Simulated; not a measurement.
# MnPt3 (Pm-3m): single point with r2SCAN+U

Aim: the single point of MnPt3 with r2SCAN+U.

Program: an electronic-structure code. These are calculated values, not measurements. Logs are shortened: lines on timing, memory, paths and dates and some standing lists are left out, and cuts for length are marked.

## (1) The cell of the first run

It takes space group Pm-3m (No. 221, cubic). The conventional cell has a = 3.900 Å, b = 3.900 Å, c = 3.900 Å, α = 90.00°, β = 90.00°, γ = 90.00°. Pt (site symmetry 4/mmm) is surrounded by 8 Pt at 2.76 Å and 4 Mn at 2.76 Å. Around Pt (site symmetry 4/mmm) lie 8 Pt at 2.76 Å and 4 Mn at 2.76 Å. Mn (site symmetry m-3m) has 12 Pt at 2.76 Å as nearest neighbours.

## (2) Single point, r2SCAN+U, collinear spin, antiferromagnetic start (another cell of the same crystal, with 8 atoms)

File input.yaml:

```yaml
crystal:
  lattice:
    - [3.9, 3.9, 0.0]
    - [-3.9, 3.9, 0.0]
    - [0.0, 0.0, 3.9]
  atoms:
    - { symbol: Pt, position: [0.5, 0.0, 0.0] }
    - { symbol: Pt, position: [0.0, 0.5, 0.0] }
    - { symbol: Pt, position: [0.25, 0.75, 0.5] }
    - { symbol: Pt, position: [0.75, 0.25, 0.5] }
    - { symbol: Pt, position: [0.25, 0.25, 0.5] }
    - { symbol: Pt, position: [0.75, 0.75, 0.5] }
    - { symbol: Mn, position: [0.0, 0.0, 0.0], spin: 4.0 }
    - { symbol: Mn, position: [0.5, 0.5, 0.0], spin: -4.0 }
hamiltonian:
  xc: r2scan
  pseudopotentials: { kind: paw }
  hubbard:
    sites:
      - { species: Mn, l: d, u_eff: 4.0 }
      - { species: Pt, l: d, u_eff: 4.0 }
magnetization:
  spin_polarized: true
kpoints:
  mp_grid: { grid: [5, 5, 7] }
scf:
  occupations: { method: fermi_dirac, width: 0.05 }
output:
  forces: true
  stress: true
  eigenvalues: true
```

Potentials or basis: built-in PAW.

Run with:

```sh
$ dft run input.yaml --threads 4 --pin off --max-ram 11264MiB --backend cpu --events-out ev --progress --plain --runs-dir out
```

Output:

```text
Warning: RAYON_NUM_THREADS=4 ignored (pool sized by the plan → 4); use --threads N
Pt: projections on atomic orbitals take those of the free atom [Kr 4d10 4f14] 5s2 5p6 5d9 6s1, of charge +0.00 (hamiltonian.pseudopotentials.projection_atoms); the dataset's partial waves leave at most 9.1e-5 of an orbital's norm unspanned inside its sphere
Mn: projections on atomic orbitals take those of the free atom [Ne] 3s2 3p6 3d5 4s2, of charge +0.00 (hamiltonian.pseudopotentials.projection_atoms); the dataset's partial waves leave at most 9.0e-7 of an orbital's norm unspanned inside its sphere
Engine: dft, aarch64-unknown-linux-gnu
Pseudopotentials: kind: paw
Pseudopotential: Pt, paw, valence charge 18, recommended cutoff 500 eV (meta_gga), Pt.paw
Pseudopotential: Mn, paw, valence charge 15, recommended cutoff 500 eV (meta_gga), Mn.paw
Functional definition: r2SCAN
  parameter k0 = 0.174
  parameter k1 = 0.065
  parameter a1 = 4.9479
  exchange = r2scan_x(k0 = k0, k1 = k1, a1 = a1)
  correlation = r2scan_c
Crystal: 8 atoms, lattice volume = 118.638 Å³
Basis set: ecut = 500 eV, 3019 PW (Γ), exchange–correlation on 180×180×120 points (64 copies of the dense FFT grid, shifted against one another)
Bands: 88, of which v1, the nominal top of the filled ones, is band 69 counted from 1 (68 counted from 0)
Symmetry: 16 space group operations
Space group: P4/mmm (ITA 123), of the structure as read, at distance tolerance 4.9e-5 Å
Magnetic group: BNS 123.349 (UNI 1009), of the structure as read, at distance tolerance 4.9e-5 Å
k-points: 24 of 175
Non-local potential: Pt, projectors of the file, l = 0: 3, l = 1: 2, l = 2: 2, l = 3: 1
Non-local potential: Mn, projectors of the file, l = 0: 3, l = 1: 2, l = 2: 3, l = 3: 1
PAW form: soft (Blöchl's): semilocal exchange-correlation on the pseudo side does not see the compensation charge
PAW frozen core: Pt, regenerated for the run's functional (the file was generated under x = pbe(κ = 0.804, μ = 0.2195149727645171), c = pbe(β = 0.06672455060314922))
PAW frozen core: Mn, regenerated for the run's functional (the file was generated under x = pbe(κ = 0.804, μ = 0.2195149727645171), c = pbe(β = 0.06672455060314922))
PAW one-centre angular grid: Pt, 590 points (default); XC on 160 Gauss nodes
PAW one-centre angular grid: Mn, 590 points (default); XC on 160 Gauss nodes
Initial density: superposition of atomic densities (chi_scale 0.1, normalization cell, long waves kept (reshape's long-wave potential 0.00 eV rms))
Starting moments: Σ|m| = 8 μB on 2 of 8 sites
Starting magnetic order: antiferromagnet; a translation exchanges its spin sublattices: spin-degenerate at every k-point
Initial wavefunctions: pseudopotential atomic-orbital guess
Functional: x = r2scan, c = r2scan; τ floored in thin density (d = 2e-4 eV/Å³)
the translation (0.5, 0.5, 0) carries every atom to within crystal.symmetry.tolerance of an atom of its element with the starting moment reversed, but both spin channels are solved: the dense FFT box has an odd point count along it
SCF iter   1: F=—  HF=-83024.139912 eV  |F-HF|=—  |Δ(HF+E_count)|=         —  Δρ=8.28e-2 (↑8.28e-2 ↓8.28e-2)  dr2=4.35e1  dr2_τ=3.02e-1  dr2_m=1.76e-1  M=0.000 μB ∫|m|=7.911 μB  β_m=1.00  ethr=3.10e-3  ⟨swp⟩=5.6  Hψ=13553  notcnv=0  defer=78
preconditioner: auto → Kerker (q_TF=auto, 2.798 Å⁻¹)  [metal: Δε(μ)=0.095 eV  Ē_g=9.695 eV  σ=0.050 eV  W_gap=0.37  n_scr=46 (ndim 8)  ℏωp=29.3 eV  f_vac=0.000  D(μ)=5.02/eV (n_scr^D=38)]
spin=Collinear: Kerker preconditioning applied to the charge; magnetization (m = ρ↑ − ρ↓) channel mixes plain (no charge-response kernel on spin).
SCF iter   2: F=—  HF=-83020.475968 eV  |F-HF|=—  |Δ(HF+E_count)|=    3.66e0  Δρ=4.04e-2 (↑4.04e-2 ↓4.04e-2)  dr2=3.04e0  dr2_τ=1.23e-1  dr2_m=1.25e0  M=0.000 μB ∫|m|=9.144 μB  β_m=1.00  ethr=3.10e-3  ⟨swp⟩=3.3  Hψ=8833  notcnv=0  defer=344  κ⁻¹=1.0e0(r=1)
SCF iter   3: F=—  HF=-83019.857739 eV  |F-HF|=—  |Δ(HF+E_count)|=   6.18e-1  Δρ=1.21e-2 (↑1.21e-2 ↓1.21e-2)  dr2=5.88e-1  dr2_τ=1.32e-2  dr2_m=2.47e-2  M=-0.000 μB ∫|m|=9.439 μB  β_m=1.00  ethr=2.21e-3  ⟨swp⟩=2.0  Hψ=5294  notcnv=0  defer=468  κ⁻¹=6.1e-3(r=2)
SCF iter   4: F=—  HF=-83020.705825 eV  |F-HF|=—  |Δ(HF+E_count)|=   8.48e-1  Δρ=5.02e-3 (↑5.02e-3 ↓5.01e-3)  dr2=4.39e-2  dr2_τ=7.61e-3  dr2_m=7.12e-3  M=-0.000 μB ∫|m|=9.578 μB  β_m=0.30  ethr=4.26e-4  ⟨swp⟩=3.1  Hψ=6226  notcnv=0  defer=468
Mixer restart at iter 4: flushing history
spin-set hold released at iteration 4 (site moments contracting): the magnetisation degrees of freedom join the quasi-Newton model from the next iteration; the mixer history was flushed
SCF iter   5: F=—  HF=-83021.162068 eV  |F-HF|=—  |Δ(HF+E_count)|=   4.56e-1  Δρ=4.14e-3 (↑4.14e-3 ↓4.13e-3)  dr2=2.66e-2  dr2_τ=7.16e-4  dr2_m=7.13e-3  M=-0.000 μB ∫|m|=9.618 μB  β_m=0.30  ethr=3.18e-5  ⟨swp⟩=2.2  Hψ=7422  notcnv=0  defer=468  κ⁻¹=1.0e0(r=1)
SCF iter   6: F=—  HF=-83021.591799 eV  |F-HF|=—  |Δ(HF+E_count)|=   4.30e-1  Δρ=2.31e-3 (↑2.31e-3 ↓2.31e-3)  dr2=7.10e-3  dr2_τ=1.90e-4  dr2_m=4.27e-3  M=-0.000 μB ∫|m|=9.701 μB  β_m=0.30  ethr=1.93e-5  ⟨swp⟩=2.7  Hψ=7463  notcnv=0  defer=472  κ⁻¹=6.0e-2(r=2)
[... 38 lines left out ...]
preconditioner: auto → Kerker (q_TF=auto, 2.798 Å⁻¹)  [metal: Δε(μ)=0.003 eV  Ē_g=10.770 eV  σ=0.050 eV  W_gap=0.01  n_scr=46 (ndim 8)  ℏωp=29.3 eV  f_vac=0.000  D(μ)=3.64/eV (n_scr^D=30)]
spin=Collinear: Kerker preconditioning applied to the charge; magnetization (m = ρ↑ − ρ↓) channel mixes plain (no charge-response kernel on spin).
SCF iter   2: F=-83021.613358 eV  HF=-83021.613358 eV  |F-HF|=3.06e-8  |Δ(HF+E_count)|=   3.20e-9  Δρ=2.59e-6 (↑2.59e-6 ↓2.05e-6)  dr2=4.27e-8  dr2_τ=3.14e-10  dr2_m=4.34e-10  M=1.248 μB ∫|m|=10.938 μB  ethr=6.68e-11  ⟨swp⟩=4.8  Hψ=13845  notcnv=0
SCF 3 converged in 2 iterations: F = -83021.613358 eV  dr2 = 4.27e-8
SCF converged after 2 iterations
Magnetization: 1.2478 μB (69.6239 up, 68.3761 down)
Absolute magnetization: 10.9455 μB (∫|ρ↑−ρ↓|, with the PAW one-centre terms)
Spin contamination: 5.0585 ħ² per cell (⟨S²⟩ above its minimum at these occupations)
Per-site moments (μB) at R_I (Å): [(0.2283063599263245, 1.1375580342338585), (0.22830635992632733, 1.1375580342338585), (0.2285826307347581, 1.1375580342338583), (0.22858263073475799, 1.1375580342338583), (0.22858263073475815, 1.1375580342338585), (0.22858263073475799, 1.1375580342338583), (4.5045951127794694, 1.1375580342338585), (-4.5374154135645846, 1.1375580342338585)]
Free energy (F): -83021.613358 eV
Harris-Foulkes:  -83021.613358 eV  (|F-HF|=3.06e-8)
Internal energy: -83021.583013 eV  (E = F + TS)
E sigma→0 (E₀):  -83021.598185 eV
Entropy (-TS):   -0.030345 eV (-3.793 meV/atom)
Fermi energy:    20.612525 eV
--- Per-component energies (eV) ---
  E_band       = -1467.567838
  E_kinetic    = 4455.562778
  E_local      = -12634.897015  (includes V_loc(G=0)·N_el)
  E_nonlocal   = 1727.876806
  E_hartree    = 4870.944866
  E_xc         = -1723.865156
  E_vxc        = -2354.220698  (∫ρ·V_xc dr)
  E_hubbard    = 9.389464  (on-site DFT+U / exact-exchange correction)
  E_vhub       = -113.112604  (the Hubbard potential's part of the band-sum identity)
  E_paw        = -59519.531405  (= ΣΔE_a)
  E_vpaw       = -2443.340834  (= ΣTr[D̂ρ^β])
  E_aug_tail   = 0.000974  (compensation charges beyond the density's cutoff)
  E_vtau       = 152.683683  (kinetic-family band-sum trace: ∫τ·v_τ [+ j·A + Jᵃ·Aᵃ] dr)
  E_ewald      = -20205.109272
  E_core_change = -1.955053  (= ΣΔE_core)
  E_smearing   = -0.030345  (= −TS)
  E_closure    = 0.000000  (closes the sum)
  Σ components = -83021.613358   (vs F -83021.613358, Δ=0.00e0)
--- Forces (eV/Å), atoms counted from 1 ---
  atom   1  Pt    -0.00000000    -0.00000000     0.00000000
  atom   2  Pt    -0.00000000    -0.00000000     0.00000000
  atom   3  Pt    -0.00838597    -0.00000000     0.00000000
  atom   4  Pt     0.00838597     0.00000000     0.00000000
  atom   5  Pt     0.00000000    -0.00838597     0.00000000
  atom   6  Pt     0.00000000     0.00838597     0.00000000
  atom   7  Mn    -0.00000000    -0.00000000     0.00000000
  atom   8  Mn     0.00000000    -0.00000000     0.00000000
  max |Σ_I F_I| component: 1.73e-18 eV/Å
--- Stress (GPa, compression-positive) ---
       12.418608      -0.000000       0.000000
       -0.000000      12.418608       0.000000
        0.000000       0.000000      11.269331
  P = ⅓ Tr σ = 12.0355 GPa (120.355 kbar)
--- Band table (eV; the first three rows and the last of 48) ---
  k-point 0 ↑: bands = ["-78.3539", "-78.3418", "-78.3012", "-78.2987", "-78.2987", "-78.2829", "-64.6736", "-58.4018", "-32.2920", "-32.2875", "-32.2875", "-32.2286", "-32.1530", "-32.1520", "-32.1520", "-32.1228", "-32.1214", "-32.0136", "-32.0136", "-32.0122", "-32.0122", "-31.9865", "-31.9865", "-31.9781", "-31.9077", "-31.8687", "-31.8517", "-31.8517", "-31.8292", "-25.8941", "-25.8941", "-25.8894", "11.4153", "12.7886", "13.1622", "13.1866", "13.3927", "13.4382", "13.4382", "14.5428", "14.5428", "15.0296", "15.0451", "15.0788", "15.2752", "15.2773", "15.2773", "15.6310", "15.6310", "15.8626", "16.0685", "16.3510", "16.6635", "16.6635", "17.3031", "17.3816", "17.3816", "17.4864", "18.1357", "18.1357", "18.3671", "18.3702", "19.0586", "19.1228", "19.8487", "20.1475", "20.7709", "20.7709", "20.8020", "21.4969", "23.0227", "23.0227", "23.3603", "23.3962", "23.3962", "25.0794", "25.1284", "25.1284", "25.6596", "26.0815", "30.5149", "30.5442", "31.9944", "32.8011", "32.8011", "33.0389", "33.0541", "33.5204"]
  k-point 1 ↑: bands = ["-78.3517", "-78.3442", "-78.3024", "-78.2997", "-78.2997", "-78.2821", "-64.6743", "-58.4025", "-32.2849", "-32.2818", "-32.2818", "-32.2763", "-32.1790", "-32.1711", "-32.1711", "-32.0947", "-32.0624", "-32.0418", "-32.0418", "-31.9968", "-31.9968", "-31.9798", "-31.9555", "-31.9555", "-31.9074", "-31.8894", "-31.8580", "-31.8580", "-31.8292", "-25.8942", "-25.8942", "-25.8894", "11.6890", "12.9709", "13.2720", "13.3701", "13.4414", "13.5080", "13.5080", "14.1075", "14.2091", "14.2091", "14.4408", "15.3744", "15.4898", "15.4898", "15.7884", "15.9020", "15.9020", "16.3275", "16.3781", "16.4193", "16.6603", "16.6603", "16.8570", "17.5012", "17.5012", "17.5608", "18.1386", "18.1386", "18.4078", "18.7980", "18.9089", "19.1167", "19.8998", "19.9052", "19.9052", "20.0164", "20.8028", "21.4095", "22.1257", "22.9320", "22.9320", "24.0621", "24.0621", "25.0981", "25.4663", "25.4663", "25.6047", "26.0246", "30.3387", "30.6283", "30.6283", "30.6537", "31.2642", "31.5272", "33.2368", "33.2368"]
  k-point 2 ↑: bands = ["-78.3499", "-78.3466", "-78.3051", "-78.3020", "-78.3020", "-78.2801", "-64.6759", "-58.4041", "-32.3535", "-32.2759", "-32.2759", "-32.2473", "-32.1900", "-32.1900", "-32.1893", "-32.0635", "-32.0595", "-32.0595", "-32.0078", "-32.0078", "-31.9874", "-31.9837", "-31.9456", "-31.9068", "-31.9022", "-31.9022", "-31.8726", "-31.8726", "-31.8290", "-25.8944", "-25.8944", "-25.8894", "12.4288", "13.3536", "13.3600", "13.3733", "13.3733", "13.5025", "13.5979", "13.8288", "14.1084", "14.2653", "14.2653", "15.2565", "15.6998", "15.6998", "15.7565", "16.0041", "16.0041", "16.3087", "16.3398", "16.8361", "17.0446", "17.0446", "17.3025", "17.3025", "17.4282", "17.9985", "18.1378", "18.4997", "18.5608", "18.5608", "18.8635", "18.8635", "18.9171", "19.3864", "19.6796", "19.8543", "20.5580", "20.8044", "21.2476", "22.4601", "22.4601", "24.2999", "24.2999", "25.1417", "25.3895", "25.7669", "26.9460", "26.9460", "28.6441", "28.6441", "29.0174", "29.6219", "29.8800", "30.9260", "32.3405", "32.3405"]
  k-point 23 ↓: bands = ["-78.1757", "-78.1748", "-78.1268", "-78.1250", "-78.1198", "-78.1164", "-64.7536", "-58.3470", "-32.2458", "-32.2404", "-32.2402", "-32.0140", "-31.9988", "-31.9920", "-31.9779", "-31.8858", "-31.8759", "-31.8503", "-31.8315", "-31.8100", "-31.7994", "-31.7945", "-31.7612", "-31.7572", "-31.7535", "-31.6870", "-31.6745", "-31.6659", "-31.6632", "-25.8455", "-25.8455", "-25.8340", "14.2418", "14.3115", "14.3839", "14.4398", "14.6104", "14.6998", "14.8382", "15.0803", "15.1424", "15.2099", "15.2119", "15.3167", "15.4419", "15.5617", "15.7414", "15.7859", "15.8434", "15.9579", "16.0107", "16.0193", "16.3507", "16.9950", "17.0395", "17.1407", "17.4873", "17.5206", "17.5513", "17.6397", "17.7691", "17.9707", "18.1151", "18.4526", "18.4932", "19.3649", "19.4616", "19.5242", "19.6702", "20.6326", "21.5774", "23.4070", "23.4482", "23.5556", "24.0853", "24.5996", "25.4707", "25.5686", "25.6902", "25.8054", "30.9248", "30.9531", "31.9227", "32.2145", "32.4939", "32.4966", "33.1108", "33.2783"]
Occupation matrices written to <dir>
```

Run time: 5.5 min. Hardware: 4 threads of Arm Neoverse V1, shared host; peak memory 2.6 GiB.

What came out:

| Item | Value |
| --- | --- |
| Free energy | -83021.6134 eV |
| Pressure | 12.0 GPa |
| Band gap on the k mesh | none (metal or under the smearing width) |
| Net moment | 1.25 μB per cell |
| Absolute moment | 10.95 μB per cell |
| Site moments | Pt +0.23; Mn +4.50, -4.54 μB |

Eigenvalues of the final occupation matrices:
| site | spin | trace | eigenvalues |
| --- | --- | --- | --- |
| site 1 | 1 | 4.73 | 0.92 0.93 0.96 0.96 0.97 |
| site 1 | 2 | 4.50 | 0.81 0.84 0.93 0.95 0.97 |
| site 2 | 1 | 4.73 | 0.92 0.93 0.96 0.96 0.97 |
| site 2 | 2 | 4.50 | 0.81 0.84 0.93 0.95 0.97 |
| site 3 | 1 | 4.74 | 0.93 0.93 0.96 0.96 0.97 |
| site 3 | 2 | 4.51 | 0.82 0.83 0.93 0.95 0.97 |
| site 4 | 1 | 4.74 | 0.93 0.93 0.96 0.96 0.97 |
| site 4 | 2 | 4.51 | 0.82 0.83 0.93 0.95 0.97 |
| site 5 | 1 | 4.74 | 0.93 0.93 0.96 0.96 0.97 |
| site 5 | 2 | 4.51 | 0.82 0.83 0.93 0.95 0.97 |
| site 6 | 1 | 4.74 | 0.93 0.93 0.96 0.96 0.97 |
| site 6 | 2 | 4.51 | 0.82 0.83 0.93 0.95 0.97 |

Caveat: the magnetic or orbital state may not be the lowest; the PAW data sets come from PBE, with cores solved anew for the run's functional, which leaves a small shift of forces and pressure; the U is typed as a test and isn't derived for this compound; the starting moments weren't kept. The state reached can hang on the start; a lower one may exist.
